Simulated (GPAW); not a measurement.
## BP: relaxation of cell and atoms with BLYP

BP:

```
P B
1.0
     0.00000    2.26900    2.26900
     2.26900    0.00000    2.26900
     2.26900    2.26900    0.00000
P B
1 1
Direct
  0.75000 0.75000 0.75000
  0.00000 0.00000 0.00000
```

```
Program             : GPAW 26.7.0
Task                : relaxation of cell and atoms
Functional          : BLYP
Potentials or basis : PAW data sets generated in the run's folder for this functional
Cutoff              : 800 eV
Basis               : pw
k mesh              : 10 × 10 × 10
Occupations         : fermi-dirac, width 0.05 eV
Spin                : no spin polarisation
Eigensolver         : davidson
Maxiter             : 150
Optimizer           : FIRE
Fmax                : 0.02 eV/Å
Max steps           : 100
Convergence         : density=1e-05 forces=0.0001
```

| Item | Value |
| --- | --- |
| Relaxed volume | 12.15 Å³/atom |
| Relaxed cell | a = 3.251 Å, b = 3.251 Å, c = 3.251 Å, α = 60.00°, β = 60.00°, γ = 60.00° |
| Space group after relaxing (to 0.05 Å) | F-43m (No. 216) |
| Energy gained by relaxing | 9.1 meV/atom |
| Ionic steps | 12 |
| Pressure after relaxing | -0.1 GPa |
| Band gap on the k mesh | 1.56 eV, indirect (least direct gap 3.49 eV) |

Step by step:
```
step  energy change (eV)  largest force (eV/Å)  pressure (GPa)  volume (Å³)
   1              0.0000                0.0000            6.21        23.36
   2             -0.0057                0.0000            5.05        23.52
   3             -0.0135                0.0000            3.02        23.81
   4             -0.0180                0.0000            0.57        24.19
   5             -0.0167                0.0000           -1.83        24.59
   6             -0.0168                0.0000           -1.75        24.58
   7             -0.0171                0.0000           -1.60        24.55
   8             -0.0174                0.0000           -1.39        24.52
   9             -0.0177                0.0000           -1.12        24.47
  10             -0.0180                0.0000           -0.80        24.42
  11             -0.0182                0.0000           -0.44        24.36
  12             -0.0182                0.0000           -0.06        24.29
```

Final structure:
```
P B
1.0
     0.00000    2.29873    2.29873
     2.29873    0.00000    2.29873
     2.29873    2.29873    0.00000
P B
1 1
Direct
  0.75000 0.75000 0.75000
  0.00000 0.00000 0.00000
```

Levels at points of the mesh, in eV from the valence-band top:
```tsv
k point	band 1	band 2	band 3	band 4	band 5	band 6	band 7
(0.00, 0.00, 0.00)	-14.96	0.00	0.00	0.00	3.49	3.49	3.49
(0.50, 0.50, 0.00)	-10.40	-8.24	-3.87	-3.87	1.69	1.98	11.73
(0.50, 0.50, 0.50)	-11.85	-8.57	-1.67	-1.67	3.68	4.87	4.87
```

Run time: 2.3 min on 1 thread of Arm Neoverse V1, with other jobs on the host, peak memory 0.24 GiB.

Caveat: the real-space grid changes only in steps as the cell moves. A k mesh can miss the band edges.
